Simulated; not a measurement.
# GaAs: forces, levels, charges and fields

Aim: for GaAs, a known structure type filled with other elements, at an estimated volume, find whether it is a metal or has a gap, how the charge is shared and how far the cell is from equilibrium. The atoms and the cell stay fixed.

Method: DFT, PBE, no spin polarisation, plane waves, PAW.

**Measured values to compare with.**

From “Evidence of valence band perturbations in GaAsN/GaAs(001): A combined variable-angle spectroscopic ellipsometry and modulated photoreflectance investigation”, 2008, arxiv:0805.2212, for a bulk crystal of GaAs at 300 K: band gap 1.412 ± 0.01 eV (direct).

The results are compared with them further down.

**1. The cell**

Symmetry: F-43m, No. 216, cubic system. The conventional cell has a = 5.808 Å, b = 5.808 Å, c = 5.808 Å, α = 90.00°, β = 90.00°, γ = 90.00°. Ga (site symmetry -43m) has 4 As at 2.52 Å as nearest neighbours. As (site symmetry -43m) has 4 Ga at 2.52 Å as nearest neighbours.

Structure file:

```xyz
2
Lattice="0.0000 2.9041 2.9041 2.9041 0.0000 2.9041 2.9041 2.9041 0.0000" Properties=species:S:1:pos:R:3 pbc="T T T"
Ga    0.0000    0.0000    0.0000
As    1.4521    1.4521    1.4521
```

Its first density is an earlier solution for the same cell, read from a checkpoint.

**2. The run**

Contents of input.yaml:

```yaml
crystal:
  lattice:
    - [0.0, 2.904125, 2.904125]
    - [2.904125, 0.0, 2.904125]
    - [2.904125, 2.904125, 0.0]
  atoms:
    - { symbol: Ga, position: [0.0, 0.0, 0.0] }
    - { symbol: As, position: [0.25, 0.25, 0.25] }
  symmetry: { tolerance: 0.0003 }
kpoints:
  mp_grid: { grid: [10, 10, 10], shift: [0, 0, 0] }
  band_path:
    path:
      - [0.0, 0.0, 0.0]
      - [-0.5, -0.5, 0.0]
      - [-0.375, -0.375, 0.25]
      - [-0.375, 0.0, 0.375]
      - [0.0, 0.0, 0.0]
      - [0.0, 0.0, 0.5]
      - [-0.5, -0.25, 0.25]
      - [-0.5, -0.5, 0.0]
    npoints: 8
magnetization:
  spin_polarized: false
scf:
  occupations: { method: gaussian, width: 0.1401 }
  lower_state_search: "off"
  max_iter: 200
hamiltonian:
  pseudopotentials: { kind: paw }
  xc: pbe
basis:
  ecutwfc: 420
  fft_grid_basis: typed
output:
  forces: true
  stress: true
  eigenvalues: true
  bader: true
  populations: true
  elf: true
  write_potential: true
  volumetric_format: npy
  dos:
    e_range: [-12, 8]
    de: 0.05
    projected: { site_lists: { As: [As], Ga: [Ga] } }
checkpoint:
  read: saved_state
```

Log (excerpt; [...] marks lines left out):

```text
Warning: checkpoint.read: basis.xc_grid differs: saved 1, current 2 (points along each axis for each point of the dense box; where the key is left out runs that use forces, runs that use the stress, dielectric runs by a finite field, finite-displacement phonons, runs of [...]
Warning: RAYON_NUM_THREADS=1 ignored (pool sized by the plan → 1); use --threads N
[...]
Pseudopotentials: kind: paw
Pseudopotential: Ga, paw, valence charge 13, recommended cutoff 420 eV (normal), Ga.paw
Pseudopotential: As, paw, valence charge 15, recommended cutoff 420 eV (normal), As.paw
Functional definition: PBE
[...]
Crystal: 2 atoms, lattice volume = 48.986 Å³
Basis set: ecut = 420 eV, 941 PW (Γ), exchange–correlation on 60×60×60 points (8 copies of the dense FFT grid, shifted against one another)
Bands: 18, of which v1, the nominal top of the filled ones, is band 14 counted from 1 (13 counted from 0)
Symmetry: 24 space group operations
Space group: F-43m (ITA 216), of the structure as read, at distance tolerance 1.1e-3 Å
k-points: 47 of 1000 (time reversal used)
[...]
SCF iter   1: F=—  HF=-8639.850673 eV  |F-HF|=—  |Δ(HF+E_count)|=         —  Δρ=1.13e-3  dr2=1.05e-3  ethr=4.08e-6  ⟨swp⟩=2.5  Hψ=5485  notcnv=0
[...]
SCF iter   6: F=-8639.850610 eV  HF=-8639.850610 eV  |F-HF|=1.93e-8  |Δ(HF+E_count)|=   3.50e-7  Δρ=4.32e-6  dr2=3.66e-9  ethr=3.57e-10  ⟨swp⟩=8.8  Hψ=6303  notcnv=0
[...]
NSCF: frozen V_eff on 57 k-points
SCF converged after 6 iterations
Free energy (F): -8639.850610 eV
[...]
E sigma→0 (E₀):  -8639.850431 eV
Entropy (-TS):   -0.000358 eV (-0.179 meV/atom)
Fermi energy:    7.208255 eV
[...]
--- Forces (eV/Å), atoms counted from 1 ---
  atom   1  Ga     0.00000000    -0.00000000    -0.00000000
  atom   2  As    -0.00000000     0.00000000     0.00000000
[...]
--- Stress (GPa, compression-positive) ---
       -1.805970       0.000000      -0.000000
        0.000000      -1.805970       0.000000
        0.000000       0.000000      -1.805970
  P = ⅓ Tr σ = -1.8060 GPa (-18.060 kbar)
--- Band table (eV; the first three rows and the last of 47) ---
  k-point 0: bands = ["-27.9316", "-27.9316", "-27.9316", "-27.9245", "-27.9245", "-7.5293", "-7.5293", "-7.5293", "-7.4684", "-7.4684", "-5.0495", "7.0553", "7.1274", "7.1274", "7.1274", "10.8406", "10.8406", "10.8406"]
[...]
--- Löwdin populations: 2 sites ---
  site symbol       q [e]
     0     Ga     12.9420
     1     As     15.0187
  spilling = 0.001406 (of n_electrons = 28.000000)
--- Bader charges: 2 sites ---
  site symbol  charge [e]  shift [e]
     0     Ga      0.6641     0.0003
     1     As     -0.6641     0.0003
  estimated error of the sums over rays = 4.0e-4 e
```

Wall time 25 s (1 thread of an Arm CPU, shared host); peak memory 0.36 GiB.

**3. How far from equilibrium**

All forces vanish by the symmetry of the sites.

Principal stresses (compression positive): -1.81, -1.81, -1.81 GPa; their mean, the pressure, is -1.81 GPa.

**4. The band path (bands.tsv)**

From bands.tsv, levels at the corners of the path, in eV from the Fermi level:

```csv
point,band 13,band 14,band 15,band 16,band 17,band 18
Γ,-0.08,-0.08,-0.08,3.63,3.63,3.63
X,-2.48,-2.48,1.53,1.61,9.46,9.46
U,-3.53,-2.10,1.92,4.37,7.45,7.62
K,-3.53,-2.10,1.92,4.37,7.45,7.62
Γ,-0.08,-0.08,-0.08,3.63,3.63,3.63
L,-1.10,-1.10,0.71,4.53,4.53,7.57
W,-3.25,-3.06,4.16,4.60,5.08,5.93
X,-2.48,-2.48,1.53,1.61,9.46,9.46
```

The same bands between the corners:

```
distance (1/Å)  band 15  band 16
          0.00    -0.08     3.63
          0.27     1.85     3.02
          0.54     1.94     2.96
          0.81     1.48     2.23
          1.08     1.53     1.61
          1.18     1.59     1.83
          1.27     1.66     2.48
          1.37     1.77     3.38
          1.46     1.92     4.37
          1.63     2.54     4.83
          1.80     3.54     4.40
          1.96     2.54     4.83
          2.13     1.92     4.37
          2.41     2.39     5.48
          2.70     2.29     4.51
          2.99     1.53     3.72
          3.27    -0.08     3.63
          3.51     1.14     3.94
          3.74     1.11     4.43
          3.98     0.82     4.56
          4.21     0.71     4.53
          4.40     1.59     4.27
          4.59     2.69     4.10
          4.78     3.54     4.40
          4.98     4.16     4.60
          5.11     3.54     3.56
          5.25     2.53     2.60
          5.38     1.81     1.89
          5.52     1.53     1.61
```

**5. States by energy**

Counts of states in windows (eV from the Fermi level; tetrahedra), total and projected:

```csv
from,to,total,As s,As p,Ga s,Ga p
-4.5,-4.0,0.11,0.02,0.05,0.04,0.01
-4.0,-3.5,0.08,0.01,0.04,0.02,0.01
-3.5,-3.0,0.66,0.01,0.38,0.03,0.23
-3.0,-2.5,0.65,0.01,0.38,0.03,0.22
-2.5,-2.0,0.88,0.01,0.55,0.02,0.28
-2.0,-1.5,0.81,0.01,0.54,0.02,0.24
-1.5,-1.0,0.72,0.00,0.51,0.01,0.19
-1.0,-0.5,0.33,0.00,0.25,0.00,0.07
-0.5,0.0,0.08,0.00,0.07,0.00,0.01
0.0,0.5,0.00,0.00,0.00,0.00,0.00
0.5,1.0,0.01,0.00,0.00,0.00,0.00
1.0,1.5,0.11,0.02,0.03,0.03,0.02
```

**6. Atomic charges**

By element, from the tables in the log (a charge is positive for electrons lost): Löwdin charges also hold the electrons that the projection spills.

```csv
element,atoms,Bader charge (e),Bader volume (Å³),Löwdin charge (e)
Ga,1,+0.66,18.6,+0.06
As,1,-0.66,30.4,-0.02
```

**7. Fields in real space**

Maps in the plane spanned by b and c at height 0.250 along a (axes of the input's cell), one cell: b runs left to right (12 points from zero), c bottom to top (12 points), 60° apart. Near the nuclei they are pseudo-fields.

Valence density. Values in e/Å³, 12 rows by 12 columns:
```
 0.42  0.27  0.22  0.22  0.24  0.25  0.24  0.22  0.22  0.27  0.42  0.54
 0.42  0.28  0.17  0.13  0.11  0.11  0.11  0.11  0.13  0.17  0.28  0.42
 0.32  0.27  0.17  0.11  0.07  0.05  0.05  0.05  0.07  0.11  0.17  0.27
 0.29  0.29  0.22  0.13  0.07  0.04  0.03  0.03  0.04  0.07  0.13  0.22
 0.35  0.41  0.35  0.22  0.11  0.05  0.03  0.02  0.03  0.05  0.11  0.22
 0.46  0.69  0.69  0.46  0.24  0.11  0.05  0.03  0.03  0.05  0.11  0.24
 0.59  1.82  3.33  1.81  0.59  0.25  0.11  0.05  0.04  0.05  0.11  0.25
 0.59  3.29 14.70 14.80  3.29  0.59  0.24  0.11  0.07  0.07  0.11  0.24
 0.46  1.81 14.80 33.80 14.80  1.81  0.46  0.22  0.13  0.11  0.13  0.22
 0.35  0.69  3.33 14.80 14.70  3.33  0.69  0.35  0.22  0.17  0.17  0.22
 0.29  0.41  0.69  1.81  3.29  1.82  0.69  0.41  0.29  0.27  0.28  0.27
 0.32  0.29  0.35  0.46  0.59  0.59  0.46  0.35  0.29  0.32  0.42  0.42
```

ELF. Ten even steps from '0' (0.02) to '9' (0.76):
```
336877786333
333445544333
333311111333
776410000146
999841000148
899875100157
876787510157
862268741147
872427884348
996226996336
799767997333
379888897333
```

Atoms within 0.2 Å of the plane, in fractions of b and c: As at (0.25, 0.25).

Scans along the contacts give these minima of the density:

```csv
contact,length (Å),minimum at (fraction),density (e/Å³),ELF
Ga1–As2,2.515,0.45,0.432,0.58
```

**8. Results**

| quantity | value |
| --- | --- |
| largest force | 0.000 eV/Å |
| pressure | -1.8 GPa |
| formation energy (elements from separate runs) | -0.35 eV/atom |
| character | semimetal |
| density of states, mean within 0.25 eV of the Fermi level | 0.033 per eV per cell |
| Bader charges | Ga +0.66, As -0.66 e |

**Reading.** It is a semimetal on this mesh; within 0.25 eV of the Fermi level the density of states averages 0.033 per eV per cell, mostly As p (79 %) and Ga p (13 %). Against the elements' reference phases (alpha-Ga (Cmce), As grey arsenic (A7); separate runs with the same functional) the formation energy is -0.35 eV per atom, a bound cell by that test. The pressure of -1.8 GPa says the cell is too large. Ga loses most charge (+0.66 e on average) and As gains most (-0.66 e).

A measured gap of GaAs is 1.412 eV (direct; 300 K; “Evidence of valence band perturbations in GaAsN/GaAs(001): A combined variable-angle spectroscopic ellipsometry and modulated photoreflectance investigation”, 2008, arxiv:0805.2212); the calculated 0.00 eV misses it by -1.41 eV. So large a miss can be the level of theory's own, or it may mean another phase, state or a wrong row. 3 values of this kind are on record (1.412 to 1.51 eV); this one was drawn at random among those near their median, those with a stated uncertainty first. The calculation is for zero temperature, without spin-orbit coupling, at a pressure of -1.8 GPa, and reads a Kohn-Sham gap on the points sampled.
